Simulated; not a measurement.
# NbSnS2: from the start to rest

The start is NbSnS2, a database structure at a slightly changed volume. Where does it settle when we relax cell and atoms, and what is it like there?

Program: an electronic-structure code. Level of theory: DFT, r2SCAN, no spin polarisation, plane waves, PAW. These are calculated values, not measurements.

## Step 1: The structure

Symmetry: P6_3/mmc, No. 194, hexagonal system. The conventional cell has a = 3.347 Å, b = 3.347 Å, c = 17.489 Å, α = 90.00°, β = 90.00°, γ = 120.00°. Around S (site symmetry 3m) lie 3 Nb at 2.49 Å and 1 Sn at 2.80 Å. Nb (site symmetry -6m2) is surrounded by 6 S at 2.49 Å. Sn (site symmetry -3m) is surrounded by 2 S at 2.80 Å.

Symmetry-reduced, conventional setting; the input below types the cell that was run:

```cif
data_structure
_symmetry_space_group_name_H-M 'P6_3/mmc'
_symmetry_Int_Tables_number 194
_cell_length_a 3.3468
_cell_length_b 3.3468
_cell_length_c 17.4891
_cell_angle_alpha 90.000
_cell_angle_beta 90.000
_cell_angle_gamma 120.000
_cell_volume 169.65
loop_
_atom_site_label
_atom_site_type_symbol
_atom_site_symmetry_multiplicity
_atom_site_Wyckoff_symbol
_atom_site_fract_x
_atom_site_fract_y
_atom_site_fract_z
_atom_site_occupancy
S1 S 4 e 0.00000 0.00000 0.16000 1
Nb1 Nb 2 c 0.33333 0.66667 0.25000 1
Sn1 Sn 2 a 0.00000 0.00000 0.00000 1
```

The first density is read from a saved solution for the starting cell.

## Step 2: Relaxing

The input, input.yaml:

```yaml
crystal:
  lattice:
    - [3.34679251, 0.0, 0.0]
    - [-1.67339626, 2.89840891, 0.0]
    - [0.0, 0.0, 17.48910529]
  atoms:
    - { symbol: S, position: [0.0, 0.0, 0.16] }
    - { symbol: S, position: [0.0, 0.0, 0.66] }
    - { symbol: S, position: [0.0, 0.0, 0.34] }
    - { symbol: S, position: [0.0, 0.0, 0.84] }
    - { symbol: Nb, position: [0.3333, 0.6667, 0.25] }
    - { symbol: Nb, position: [0.6666, 0.3333, 0.75] }
    - { symbol: Sn, position: [0.0, 0.0, 0.0] }
    - { symbol: Sn, position: [0.0, 0.0, 0.5] }
  symmetry: { tolerance: 0.0003 }
kpoints:
  mp_grid: { grid: [12, 12, 2], shift: [0, 0, 0] }
magnetization:
  spin_polarized: false
scf:
  occupations: { method: fermi_dirac }
  lower_state_search: "off"
hamiltonian:
  pseudopotentials: { kind: paw }
  xc: r2scan
basis:
  ecutwfc: 500
  fft_grid_basis: typed
relax:
  max_steps: 80
  cell: { p_target: 0.0 }
  f_tol: 0.03
output:
  forces: true
  stress: true
  eigenvalues: true
  bader: true
  populations: true
  elf: true
  write_potential: true
  volumetric_format: npy
  dos:
    e_range: [-12, 8]
    de: 0.05
    projected: { site_lists: { Nb: [Nb], S: [S], Sn: [Sn] } }
  write_density: true
checkpoint:
  read: saved_state
```

Command:

```
> dft run input.yaml --threads 2 --pin off --max-ram 3584MiB --backend cpu --events-out ev --progress --plain --runs-dir out
```

**Question.** What will these runs give? Wanted: moves; energy gained; largest move; cell; volume; pressure at the end; character; Bader charges.

The runs gave:

| quantity | value |
| --- | --- |
| moves | 3 |
| energy gained | 2.0 meV/atom |
| largest move | 0.02 Å (S) |
| space group (0.01 Å), before / after | P6_3/mmc / P6_3/mmc |
| cell | a = 3.345 Å, b = 3.345 Å, c = 17.424 Å, α = 90.00°, β = 90.00°, γ = 120.00° |
| volume | 21.11 Å³/atom (-0.5 %) |
| pressure at the end | -0.04 GPa |
| formation energy (elements from separate runs) | -0.98 eV/atom |
| character | metal |
| density of states, mean within 0.25 eV of the Fermi level | 2.5 per eV per cell |
| Bader charges | S -1.00, Nb +1.57, Sn +0.43 e |

In words: The volume shrank by 0.5 %, and the largest move of an atom is 0.02 Å apart from the change of the cell; the energy fell by 2.0 meV per atom. The run held to 24 symmetry operations, so a lower structure without them is not ruled out. Bands cross the Fermi level: a metal; within 0.25 eV of the Fermi level the density of states averages 2.5 per eV per cell, mostly Nb d (42 %), Sn p (32 %) and S p (13 %). Against the elements' reference phases (alpha-S8 (Fddd), Nb bcc, alpha-Sn (diamond); separate runs with the same functional) the formation energy is -0.98 eV per atom, so it holds against falling apart into elements. Nb loses most charge (+1.57 e on average) and S gains most (-1.00 e).

The run behind this (8 atoms in its input) needed 2.4 min on 2 threads of Arm Neoverse V1. The host was shared, so the time is rough. The program was a development build.
